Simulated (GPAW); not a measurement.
# Te2Mo (P6_3/mmc) in GPAW: a series of runs

One crystal, Te2Mo, is run at these levels: PBEsol, BLYP+D4; tasks: relaxation of cell and atoms.

Program: GPAW 26.7.0. These are calculated values, not measurements. Logs are shortened: lines on timing, memory, paths and dates and some standing lists are left out, and cuts for length are marked. The log counts tension as positive stress, the text compression.

**1. The crystal as given**

The structure is hexagonal, space group P6_3/mmc (No. 194). The conventional cell has a = 3.518 Å, b = 3.518 Å, c = 13.974 Å, α = 90.00°, β = 90.00°, γ = 120.00°. Te (site symmetry 3m) has 3 Mo at 2.72 Å as nearest neighbours. Mo (site symmetry -6m2) is surrounded by 6 Te at 2.72 Å.

**2. Relaxation of cell and atoms, PBEsol**

Input file run.py:

```python
from ase.filters import FrechetCellFilter
from ase.io import read, write
from ase.optimize import BFGS
from gpaw import GPAW, PW, setup_paths

setup_paths.insert(0, '.')

atoms = read('Te2Mo.cif')

calc = GPAW(mode=PW(600),
            xc='PBEsol',
            kpts={'size': (5, 5, 2), 'gamma': True},
            occupations={'name': 'fermi-dirac', 'width': 0.05},
            nbands=46,
            convergence={'density': 1e-06, 'energy': 1e-06, 'eigenstates': 1e-10},
            maxiter=150,
            txt='gpaw.txt')
atoms.calc = calc
opt = BFGS(FrechetCellFilter(atoms), trajectory='relax.traj', logfile='-')
done = opt.run(fmax=0.01, steps=100)
calc.write('gs.gpw')
write('result.traj', atoms)
print('Converged:', done)
print('Cell:', atoms.cell.cellpar().round(4))
print('Volume:', round(atoms.get_volume(), 4))
print(atoms.get_scaled_positions().round(5))
```

Input file Te2Mo.cif:

```cif
data_Te2Mo
_cell_length_a 3.51820000
_cell_length_b 3.51820000
_cell_length_c 13.97360000
_cell_angle_alpha 90.00000000
_cell_angle_beta 90.00000000
_cell_angle_gamma 120.00000000
_space_group_name_H-M_alt 'P6_3/mmc'
_space_group_name_Hall '-P 6c 2c'
_space_group_IT_number 194
loop_
_space_group_symop_operation_xyz
'x,y,z'
'-x,-y,-z'
'x-y,x,z+1/2'
'-x+y,-x,-z+1/2'
'-y,x-y,z'
'y,-x+y,-z'
'-x,-y,z+1/2'
'x,y,-z+1/2'
'-x+y,-x,z'
'x-y,x,-z'
'y,-x+y,z+1/2'
'-y,x-y,-z+1/2'
'-y,-x,-z+1/2'
'y,x,z+1/2'
'-x,-x+y,-z'
'x,x-y,z'
'-x+y,y,-z+1/2'
'x-y,-y,z+1/2'
'y,x,-z'
'-y,-x,z'
'x,x-y,-z+1/2'
'-x,-x+y,z+1/2'
'x-y,-y,-z'
'-x+y,y,z'
loop_
_atom_site_label
_atom_site_type_symbol
_atom_site_symmetry_multiplicity
_atom_site_Wyckoff_symbol
_atom_site_fract_x
_atom_site_fract_y
_atom_site_fract_z
_atom_site_occupancy
Te1 Te 4 f 0.6666666667 0.3333333333 0.3790000000 1
Mo1 Mo 2 c 0.6666666667 0.3333333333 0.7500000000 1
```

Potentials or basis: PAW data sets generated in the run's folder for this functional, pw.

Command:

```sh
> gpaw-setup -f PBEsol Mo Te
> OMP_NUM_THREADS=1 python run.py
```

gpaw.txt:

```text
__  _  _
 | _ |_)|_||  |
 |__||  | ||/\| - 26.7.0

Input parameters:
  mode=PW(ecut=600.0),
  convergence={'density': 1e-06, 'energy': 1e-06, 'eigenstates': 1e-10},
  kpts=MonkhorstPack(size=(5, 5, 2), gamma=True),
  maxiter=150,
  nbands=46,
  occupations=Occupations(name='fermi-dirac', width=0.05),
  xc=XC(name='PBEsol')

Diagonalizing LCAO Hamiltonian
Converting LCAO to pw mode

        Te

           Mo

        Te

           Te

        Mo

           Te

Atoms  # Å, Bohr magnetons
|   | symbol |         x |        y |         z |    initial magnetic moments |
|---|--------|-----------|----------|-----------|-----------------------------|
| 0 |     Te |  1.759100 | 1.015617 |  5.295994 | ( 0.0000,  0.0000,  0.0000) |
| 1 |     Te | -0.000000 | 2.031234 |  8.677606 | ( 0.0000,  0.0000,  0.0000) |
| 2 |     Te |  0.000000 | 2.031234 | 12.282794 | ( 0.0000,  0.0000,  0.0000) |
| 3 |     Te |  1.759100 | 1.015617 |  1.690806 | ( 0.0000,  0.0000,  0.0000) |
| 4 |     Mo |  1.759100 | 1.015617 | 10.480200 | ( 0.0000,  0.0000,  0.0000) |
| 5 |     Mo | -0.000000 | 2.031234 |  3.493400 | ( 0.0000,  0.0000,  0.0000) |

Unit cell  # Å
| periodic |         x |        y |         z |   lengths |     angles |
|----------|-----------|----------|-----------|-----------|------------|
|      yes |  3.518200 | 0.000000 |  0.000000 |  3.518200 |  90.000000 |
|      yes | -1.759100 | 3.046851 |  0.000000 |  3.518200 |  90.000000 |
|      yes |  0.000000 | 0.000000 | 13.973600 | 13.973600 | 120.000000 |

Number of symmetries: 12
Symmetry operations  # r_c * U_cc + t_c -> r_c
|    | kind |            matrix            |
|----|------|------------------------------|
|  0 |  σ   |  1, 1, 0,  0,-1, 0,  0, 0, 1 |
|  1 |  S6  |  1, 1, 0, -1, 0, 0,  0, 0,-1 |
|  2 |  E   |  1, 0, 0,  0, 1, 0,  0, 0, 1 |
|  3 |  C2  |  1, 0, 0, -1,-1, 0,  0, 0,-1 |
|  4 |  C2  |  0, 1, 0,  1, 0, 0,  0, 0,-1 |
|  5 |  C3  |  0, 1, 0, -1,-1, 0,  0, 0, 1 |
|  6 |  S6  |  0,-1, 0,  1, 1, 0,  0, 0,-1 |
|  7 |  σ   |  0,-1, 0, -1, 0, 0,  0, 0, 1 |
|  8 |  σ   | -1, 0, 0,  1, 1, 0,  0, 0, 1 |
|  9 |  i   | -1, 0, 0,  0,-1, 0,  0, 0,-1 |
| 10 |  C3  | -1,-1, 0,  1, 0, 0,  0, 0, 1 |
| 11 |  C2  | -1,-1, 0,  0, 1, 0,  0, 0,-1 |
[... 189 lines left out ...]
Gap: 0.680 eV
Transition (v -> c):
  (s=0, k=0, n=25, [0.00, 0.00, 0.00]) -> (s=0, k=4, n=26, [0.40, -0.20, 0.00])
Direct/indirect transitions are different
Direct gap: 1.259 eV
Transition at: (s=0, k=4, n=25, [0.40, -0.20, 0.00])

Stress tensor  # eV/Ang^3
|         x |         y |        z |
|-----------|-----------|----------|
|  0.011395 | -0.000000 | 0.000000 |
| -0.000000 |  0.011395 | 0.000000 |
|  0.000000 |  0.000000 | 0.009571 |

Forces  # eV/Ang
|        x |       y |        z |
|----------|---------|----------|
| -0.00000 | 0.00000 | -0.16348 |  # Te   0
| -0.00000 | 0.00000 |  0.16348 |  # Te   1
|  0.00000 | 0.00000 | -0.16346 |  # Te   2
| -0.00000 | 0.00000 |  0.16346 |  # Te   3
|  0.00000 | 0.00000 | -0.00001 |  # Mo   4
| -0.00000 | 0.00000 |  0.00001 |  # Mo   5

Interpolating wave functions to new cell

        Te

           Mo

        Te

           Te

        Mo
[... 468 lines left out ...]
|         22 |         7.060 |     2.000 |
|         23 |         7.060 |     2.000 |
[... 8 lines left out ...]
|         32 |        11.554 |     0.000 |
|         33 |        11.554 |     0.000 |
|        ... |               |           |
|         45 |        19.007 |     0.000 |

Gap: 0.684 eV
Transition (v -> c):
  (s=0, k=0, n=25, [0.00, 0.00, 0.00]) -> (s=0, k=4, n=26, [0.40, -0.20, 0.00])
Direct/indirect transitions are different
Direct gap: 1.296 eV
Transition at: (s=0, k=4, n=25, [0.40, -0.20, 0.00])

Stress tensor  # eV/Ang^3
|         x |         y |         z |
|-----------|-----------|-----------|
|  0.004071 | -0.000000 |  0.000000 |
| -0.000000 |  0.004071 |  0.000000 |
|  0.000000 |  0.000000 | -0.002093 |

Forces  # eV/Ang
|        x |        y |        z |
|----------|----------|----------|
|  0.00000 | -0.00000 |  0.07682 |  # Te   0
| -0.00000 |  0.00000 | -0.07682 |  # Te   1
| -0.00000 |  0.00000 |  0.07679 |  # Te   2
|  0.00000 |  0.00000 | -0.07679 |  # Te   3
|  0.00000 |  0.00000 |  0.00002 |  # Mo   4
| -0.00000 | -0.00000 | -0.00002 |  # Mo   5

Interpolating wave functions to new cell

        Te

           Mo
[... 215 lines left out ...]
|         22 |         7.074 |     2.000 |
|         23 |         7.074 |     2.000 |
[... 8 lines left out ...]
|         32 |        11.571 |     0.000 |
|         33 |        11.571 |     0.000 |
|        ... |               |           |
|         45 |        18.852 |     0.000 |

Gap: 0.685 eV
Transition (v -> c):
  (s=0, k=0, n=25, [0.00, 0.00, 0.00]) -> (s=0, k=4, n=26, [0.40, -0.20, 0.00])
Direct/indirect transitions are different
Direct gap: 1.293 eV
Transition at: (s=0, k=4, n=25, [0.40, -0.20, 0.00])

Stress tensor  # eV/Ang^3
|         x |         y |         z |
|-----------|-----------|-----------|
|  0.003588 | -0.000000 |  0.000000 |
| -0.000000 |  0.003588 | -0.000000 |
|  0.000000 | -0.000000 | -0.002230 |

Forces  # eV/Ang
|        x |        y |        z |
|----------|----------|----------|
|  0.00000 | -0.00000 |  0.07854 |  # Te   0
| -0.00000 |  0.00000 | -0.07854 |  # Te   1
|  0.00000 |  0.00000 |  0.07855 |  # Te   2
|  0.00000 |  0.00000 | -0.07855 |  # Te   3
|  0.00000 |  0.00000 | -0.00001 |  # Mo   4
| -0.00000 |  0.00000 |  0.00001 |  # Mo   5

Interpolating wave functions to new cell

        Te

           Mo
[... 216 lines left out ...]
|         22 |         7.238 |     2.000 |
|         23 |         7.238 |     2.000 |
[... 8 lines left out ...]
|         32 |        11.743 |     0.000 |
|         33 |        11.743 |     0.000 |
|        ... |               |           |
|         45 |        18.995 |     0.000 |

Gap: 0.695 eV
Transition (v -> c):
  (s=0, k=0, n=25, [0.00, 0.00, 0.00]) -> (s=0, k=4, n=26, [0.40, -0.20, 0.00])
Direct/indirect transitions are different
Direct gap: 1.234 eV
Transition at: (s=0, k=4, n=25, [0.40, -0.20, 0.00])

Stress tensor  # eV/Ang^3
|         x |         y |         z |
|-----------|-----------|-----------|
| -0.000443 | -0.000000 | -0.000000 |
|  0.000000 | -0.000443 | -0.000000 |
| -0.000000 | -0.000000 | -0.000390 |

Forces  # eV/Ang
|        x |        y |        z |
|----------|----------|----------|
|  0.00000 | -0.00000 |  0.02707 |  # Te   0
|  0.00000 |  0.00000 | -0.02707 |  # Te   1
|  0.00000 | -0.00000 |  0.02704 |  # Te   2
|  0.00000 |  0.00000 | -0.02704 |  # Te   3
|  0.00000 |  0.00000 |  0.00003 |  # Mo   4
| -0.00000 | -0.00000 | -0.00003 |  # Mo   5

Interpolating wave functions to new cell

        Te

           Mo
[... 214 lines left out ...]
|         22 |         7.243 |     2.000 |
|         23 |         7.243 |     2.000 |
[... 8 lines left out ...]
|         32 |        11.743 |     0.000 |
|         33 |        11.743 |     0.000 |
|        ... |               |           |
|         45 |        18.993 |     0.000 |

Gap: 0.695 eV
Transition (v -> c):
  (s=0, k=0, n=25, [0.00, 0.00, 0.00]) -> (s=0, k=4, n=26, [0.40, -0.20, 0.00])
Direct/indirect transitions are different
Direct gap: 1.228 eV
Transition at: (s=0, k=4, n=25, [0.40, -0.20, 0.00])

Stress tensor  # eV/Ang^3
|         x |         y |         z |
|-----------|-----------|-----------|
| -0.000203 |  0.000000 | -0.000000 |
|  0.000000 | -0.000203 |  0.000000 |
| -0.000000 |  0.000000 |  0.000482 |

Forces  # eV/Ang
|        x |        y |        z |
|----------|----------|----------|
| -0.00000 |  0.00000 |  0.00837 |  # Te   0
|  0.00000 | -0.00000 | -0.00837 |  # Te   1
|  0.00000 |  0.00000 |  0.00835 |  # Te   2
|  0.00000 |  0.00000 | -0.00835 |  # Te   3
| -0.00000 | -0.00000 |  0.00002 |  # Mo   4
|  0.00000 |  0.00000 | -0.00002 |  # Mo   5

Interpolating wave functions to new cell

        Te

           Mo
[... 213 lines left out ...]
|         22 |         7.243 |     2.000 |
|         23 |         7.243 |     2.000 |
[... 8 lines left out ...]
|         32 |        11.741 |     0.000 |
|         33 |        11.741 |     0.000 |
|        ... |               |           |
|         45 |        18.991 |     0.000 |

Gap: 0.695 eV
Transition (v -> c):
  (s=0, k=0, n=25, [0.00, 0.00, 0.00]) -> (s=0, k=4, n=26, [0.40, -0.20, 0.00])
Direct/indirect transitions are different
Direct gap: 1.227 eV
Transition at: (s=0, k=4, n=25, [0.40, -0.20, 0.00])

Stress tensor  # eV/Ang^3
|         x |         y |         z |
|-----------|-----------|-----------|
| -0.000077 | -0.000000 | -0.000000 |
| -0.000000 | -0.000077 |  0.000000 |
| -0.000000 |  0.000000 |  0.000719 |

Forces  # eV/Ang
|        x |        y |        z |
|----------|----------|----------|
| -0.00000 |  0.00000 |  0.00327 |  # Te   0
|  0.00000 |  0.00000 | -0.00327 |  # Te   1
|  0.00000 |  0.00000 |  0.00327 |  # Te   2
| -0.00000 | -0.00000 | -0.00327 |  # Te   3
| -0.00000 | -0.00000 |  0.00000 |  # Mo   4
|  0.00000 |  0.00000 | -0.00000 |  # Mo   5

Interpolating wave functions to new cell

        Te

           Mo
[... 214 lines left out ...]
|         22 |         7.244 |     2.000 |
|         23 |         7.244 |     2.000 |
[... 8 lines left out ...]
|         32 |        11.740 |     0.000 |
|         33 |        11.740 |     0.000 |
|        ... |               |           |
|         45 |        18.990 |     0.000 |

Gap: 0.694 eV
Transition (v -> c):
  (s=0, k=0, n=25, [0.00, 0.00, 0.00]) -> (s=0, k=4, n=26, [0.40, -0.20, 0.00])
Direct/indirect transitions are different
Direct gap: 1.226 eV
Transition at: (s=0, k=4, n=25, [0.40, -0.20, 0.00])

Stress tensor  # eV/Ang^3
|        x |         y |        z |
|----------|-----------|----------|
| 0.000012 | -0.000000 | 0.000000 |
| 0.000000 |  0.000012 | 0.000000 |
| 0.000000 |  0.000000 | 0.000867 |

Forces  # eV/Ang
|        x |        y |        z |
|----------|----------|----------|
| -0.00000 |  0.00000 | -0.00026 |  # Te   0
|  0.00000 |  0.00000 |  0.00026 |  # Te   1
|  0.00000 |  0.00000 | -0.00026 |  # Te   2
|  0.00000 |  0.00000 |  0.00026 |  # Te   3
|  0.00000 | -0.00000 | -0.00001 |  # Mo   4
|  0.00000 |  0.00000 |  0.00001 |  # Mo   5

Interpolating wave functions to new cell

        Te

           Mo
[... 1038 lines left out ...]
Atoms  # Å, Bohr magnetons
|   | symbol |         x |        y |         z |    initial magnetic moments |
|---|--------|-----------|----------|-----------|-----------------------------|
| 0 |     Te |  1.744479 | 1.007175 |  5.273958 | ( 0.0000,  0.0000,  0.0000) |
| 1 |     Te | -0.000000 | 2.014350 |  8.618694 | ( 0.0000,  0.0000,  0.0000) |
| 2 |     Te |  0.000000 | 2.014350 | 12.220284 | ( 0.0000,  0.0000,  0.0000) |
| 3 |     Te |  1.744479 | 1.007175 |  1.672368 | ( 0.0000,  0.0000,  0.0000) |
| 4 |     Mo |  1.744479 | 1.007175 | 10.419490 | ( 0.0000,  0.0000,  0.0000) |
| 5 |     Mo | -0.000000 | 2.014350 |  3.473162 | ( 0.0000,  0.0000,  0.0000) |

Unit cell  # Å
| periodic |         x |        y |         z |   lengths |     angles |
|----------|-----------|----------|-----------|-----------|------------|
|      yes |  3.488957 | 0.000000 |  0.000000 |  3.488957 |  90.000000 |
|      yes | -1.744479 | 3.021526 | -0.000000 |  3.488957 |  90.000000 |
|      yes | -0.000000 | 0.000000 | 13.892652 | 13.892652 | 120.000000 |

Number of symmetries: 12
Symmetry operations  # r_c * U_cc + t_c -> r_c
|    | kind |            matrix            |
|----|------|------------------------------|
|  0 |  σ   |  1, 1, 0,  0,-1, 0,  0, 0, 1 |
|  1 |  S6  |  1, 1, 0, -1, 0, 0,  0, 0,-1 |
|  2 |  E   |  1, 0, 0,  0, 1, 0,  0, 0, 1 |
|  3 |  C2  |  1, 0, 0, -1,-1, 0,  0, 0,-1 |
|  4 |  C2  |  0, 1, 0,  1, 0, 0,  0, 0,-1 |
|  5 |  C3  |  0, 1, 0, -1,-1, 0,  0, 0, 1 |
|  6 |  S6  |  0,-1, 0,  1, 1, 0,  0, 0,-1 |
|  7 |  σ   |  0,-1, 0, -1, 0, 0,  0, 0, 1 |
|  8 |  σ   | -1, 0, 0,  1, 1, 0,  0, 0, 1 |
|  9 |  i   | -1, 0, 0,  0,-1, 0,  0, 0,-1 |
| 10 |  C3  | -1,-1, 0,  1, 0, 0,  0, 0, 1 |
| 11 |  C2  | -1,-1, 0,  0, 1, 0,  0, 0,-1 |
[... 193 lines left out ...]
Stress tensor  # eV/Ang^3
|         x |         y |        z |
|-----------|-----------|----------|
|  0.000050 | -0.000000 | 0.000000 |
| -0.000000 |  0.000050 | 0.000000 |
| -0.000000 |  0.000000 | 0.000063 |

Forces  # eV/Ang
|        x |        y |        z |
|----------|----------|----------|
|  0.00000 |  0.00000 | -0.00196 |  # Te   0
| -0.00000 | -0.00000 |  0.00196 |  # Te   1
| -0.00000 | -0.00000 | -0.00195 |  # Te   2
|  0.00000 |  0.00000 |  0.00195 |  # Te   3
|  0.00000 | -0.00000 | -0.00002 |  # Mo   4
| -0.00000 |  0.00000 |  0.00002 |  # Mo   5

# Writing to gs.gpw (mode='')
```

Run time: 5.8 min. Hardware: 1 thread of Intel Xeon Platinum 8488C (Sapphire Rapids), shared host; peak memory 0.32 GiB.

Results:

| Quantity | Value |
| --- | --- |
| Free energy | -40.4061 eV |
| Relaxed volume | 24.41 Å³/atom |
| Relaxed cell | a = 3.489 Å, b = 3.489 Å, c = 13.893 Å, α = 90.00°, β = 90.00°, γ = 120.00° |
| Space group after relaxing (to 0.05 Å) | P6_3/mmc (No. 194) |
| Energy gained by relaxing | 2.5 meV/atom |
| Ionic steps | 13 |
| Pressure after relaxing | 0.0 GPa |
| Band gap on the k mesh | 0.67 eV, indirect (least direct gap 1.22 eV) |

The path:
```
step  energy change (eV)  largest force (eV/Å)  pressure (GPa)  volume (Å³)
   1              0.0000                0.1635           -1.73       149.79
   2             -0.0041                0.1066           -1.41       149.50
   3             -0.0103                0.0768           -0.32       148.47
   4             -0.0109                0.0785           -0.26       148.33
   5             -0.0150                0.0271            0.07       146.94
   6             -0.0150                0.0084            0.00       146.93
   7             -0.0150                0.0033           -0.03       146.94
   8             -0.0151                0.0003           -0.05       146.94
   9             -0.0151                0.0076           -0.08       146.91
  10             -0.0151                0.0143           -0.11       146.82
  11             -0.0152                0.0160           -0.10       146.64
  12             -0.0152                0.0091           -0.05       146.50
  13             -0.0152                0.0020           -0.01       146.46
```

Final structure:
```xyz
6
Lattice="3.4890 0.0000 0.0000 -1.7445 3.0215 0.0000 0.0000 0.0000 13.8927" Properties=species:S:1:pos:R:3 pbc="T T T"
Te    1.7445    1.0072    5.2740
Te    0.0000    2.0144    8.6187
Te    0.0000    2.0144   12.2203
Te    1.7445    1.0072    1.6724
Mo    1.7445    1.0072   10.4195
Mo    0.0000    2.0144    3.4732
```

Caveat: the k mesh is coarse; the real-space grid changes only in steps as the cell moves; spin-orbit coupling is left out, which moves the levels of the heavy elements; an odd mesh through Γ misses points on the zone boundary, where band edges often lie; this functional lacks dispersion, which binds the layers, so the pressure and a relaxed spacing across them are unreliable.

**3. Relaxation of cell and atoms, BLYP+D4**

Input file run.py:

```python
from ase import Atoms
from ase.calculators.mixing import SumCalculator
from ase.filters import FrechetCellFilter
from ase.io import write
from ase.optimize import BFGS
from dftd4.ase import DFTD4
from gpaw import GPAW, PW, setup_paths

setup_paths.insert(0, '.')

atoms = Atoms(['Te', 'Te', 'Te', 'Te', 'Mo', 'Mo'],
              cell=[[3.5182, 0.0, 0.0],
                    [-1.7591, 3.0468505756, 0.0],
                    [0.0, 0.0, 13.9736]],
              scaled_positions=[[0.6666666667, 0.3333333333, 0.379],
                                [0.3333333333, 0.6666666667, 0.879],
                                [0.6666666667, 0.3333333333, 0.121],
                                [0.3333333333, 0.6666666667, 0.621],
                                [0.6666666667, 0.3333333333, 0.75],
                                [0.3333333333, 0.6666666667, 0.25]],
              pbc=True)

calc = GPAW(mode=PW(600),
            xc='BLYP',
            kpts={'size': (5, 5, 2), 'gamma': True},
            occupations={'name': 'fermi-dirac', 'width': 0.05},
            nbands=46,
            convergence={'density': 1e-05, 'energy': 1e-05},
            eigensolver='davidson',
            maxiter=150,
            txt='gpaw.txt')
atoms.calc = SumCalculator([calc, DFTD4(method='blyp')])
opt = BFGS(FrechetCellFilter(atoms), trajectory='relax.traj', logfile='-')
done = opt.run(fmax=0.05, steps=100)
calc.write('gs.gpw')
write('result.traj', atoms)
print('Converged:', done)
print('Cell:', atoms.cell.cellpar().round(4))
print('Volume:', round(atoms.get_volume(), 4))
print(atoms.get_scaled_positions().round(5))
```

Potentials or basis: PAW data sets generated in the run's folder for this functional, pw.

Command:

```sh
> gpaw-setup -f BLYP Mo Te
> OMP_NUM_THREADS=1 python run.py
```

Run time: 9.2 min. Hardware: 1 thread of Intel Xeon Platinum 8488C (Sapphire Rapids), shared host; peak memory 0.47 GiB.

The run converged. Its results:

* Free energy: -37.5262 eV
* Relaxed volume: 24.94 Å³/atom
* Relaxed cell: a = 3.557 Å, b = 3.557 Å, c = 13.660 Å, α = 90.00°, β = 90.00°, γ = 120.00°
* Space group after relaxing (to 0.05 Å): P6_3/mmc (No. 194)
* Energy gained by relaxing: 7.1 meV/atom
* Ionic steps: 12
* Pressure after relaxing: 0.2 GPa
* Largest force after relaxing: 0.036 eV/Å
* Band gap on the k mesh: 0.58 eV, indirect (least direct gap 1.26 eV)
* Dispersion energy per atom: -1.065 eV

Forces on the atoms (eV/Å):
```
Te   0.000  0.000  0.036
Te   0.000  0.000  0.036
Te   0.000  0.000 -0.036
Te   0.000  0.000 -0.036
Mo   0.000  0.000  0.000
Mo   0.000  0.000  0.000
```

Stress tensor (GPa, compression positive):
```
0.15 0.00 0.00
0.00 0.15 0.00
0.00 0.00 0.23
```

Step by step:
| step | energy change (eV) | largest force (eV/Å) | pressure (GPa) | volume (Å³) |
| --- | --- | --- | --- | --- |
| 1 | 0.0000 | 0.3161 | 1.77 | 149.79 |
| 2 | -0.0084 | 0.2280 | 1.33 | 150.08 |
| 3 | -0.0213 | 0.0304 | -0.01 | 151.04 |
| 4 | -0.0229 | 0.0508 | -0.15 | 151.17 |
| 5 | -0.0321 | 0.1033 | -0.76 | 151.86 |
| 6 | -0.0366 | 0.0626 | -0.81 | 152.05 |
| 7 | -0.0386 | 0.0140 | -0.56 | 151.90 |
| 8 | -0.0391 | 0.0472 | -0.39 | 151.70 |
| 9 | -0.0396 | 0.0715 | -0.21 | 151.39 |
| 10 | -0.0406 | 0.0892 | 0.03 | 150.82 |
| 11 | -0.0418 | 0.0770 | 0.21 | 150.04 |
| 12 | -0.0424 | 0.0358 | 0.17 | 149.64 |

Final structure:
```xyz
6
Lattice="3.5566 0.0000 0.0000 -1.7783 3.0801 0.0000 0.0000 0.0000 13.6599" Properties=species:S:1:pos:R:3 pbc="T T T"
Te    1.7783    1.0267    5.2169
Te    0.0000    2.0534   12.0468
Te    1.7783    1.0267    1.6130
Te    0.0000    2.0534    8.4429
Mo    1.7783    1.0267   10.2449
Mo    0.0000    2.0534    3.4150
```

Levels at points of the mesh, in eV from the valence-band top:
```csv
k point,band 24,band 25,band 26,band 27,band 28,band 29
"(0.00, 0.00, 0.00)",-1.04,-0.13,0.00,2.53,2.53,2.71
"(0.00, 0.00, 0.50)",-1.22,-0.03,-0.03,2.57,2.57,2.57
```

Caveat: the k mesh is coarse; the real-space grid changes only in steps as the cell moves; spin-orbit coupling is left out, which moves the levels of the heavy elements; an odd mesh through Γ misses points on the zone boundary, where band edges often lie.
